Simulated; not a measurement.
# AlGaN2: moving Al off its site

AlGaN2, P-4m2, a = 3.141 Å, c = 4.424 Å (as given, not relaxed at this level: -5.0 GPa, forces to 0.20 eV/Å). The structure is a Materials Project entry; whether it is the stable form wasn't checked. The program: LDA, PAW, 420 eV, Γ-centred 8×8×6 mesh on 4 atoms, Gaussian smearing 0.05 eV; no spin polarisation.

```
CELL_PARAMETERS angstrom
3.14088 0.00000 0.00000
0.00000 3.14088 0.00000
0.00000 0.00000 4.42384
ATOMIC_POSITIONS crystal
Al 0.50000 0.50000 0.50000
Ga 0.00000 0.00000 0.00000
N 0.50000 0.00000 0.73826
N 0.00000 0.50000 0.26174
```

Atom 1 (Al) moves by x along the unit vector (0.000, -0.830, 0.557), with its periodic images; all else is held. y is the free energy of the cell over the start, F the force along the path summed over the moved atoms.

```
 x (Å) y (meV) F (eV/Å)
-0.200    288.7      2.57
-0.150    171.7      2.10
-0.100     80.7      1.52
-0.050     21.4      0.83
 0.000      0.0      0.00
 0.050     24.1     -0.99
 0.100    102.6     -2.18
 0.150    246.3     -3.61
 0.175        ?         ?
 0.200    468.6     -5.34
```

Q: Fit y = c2 x² + c3 x³ + c4 x⁴ to the energies of the other rows, give the force constant, and predict energy and force of the missing row.

A: Least squares on the rows shown. y = 9062.8 x² + 11211 x³ + 10084 x⁴. The force constant is 2 c2 = 18.1 eV/Å², for the cell as given, at -5.0 GPa (for all images moving together, not for a lone atom). The force −dy/dx at the missing row is -4.42 eV/Å (computed -4.43). At x = 0.175 the fit asked for gives 347.1 meV. The run gave 346.7 meV, so the fit is 0.4 meV too high, within twice the rms miss on the fitted rows (0.3 meV).

Time and hardware: 10 of the runs behind this (LDA single point; inputs of 4 atoms) needed 6 to 15 s of wall time each (median 8.5 s), on one thread of Intel Xeon at 2.5 GHz (Skylake/Cascade Lake) or virtual AMD Turin (Zen 5). Launch command: `dft run input.yaml --threads 1 --pin off --max-ram 2560MiB --backend cpu --events-out ev --progress --plain --runs-dir out`. The hosts were shared, and the program was a development build.
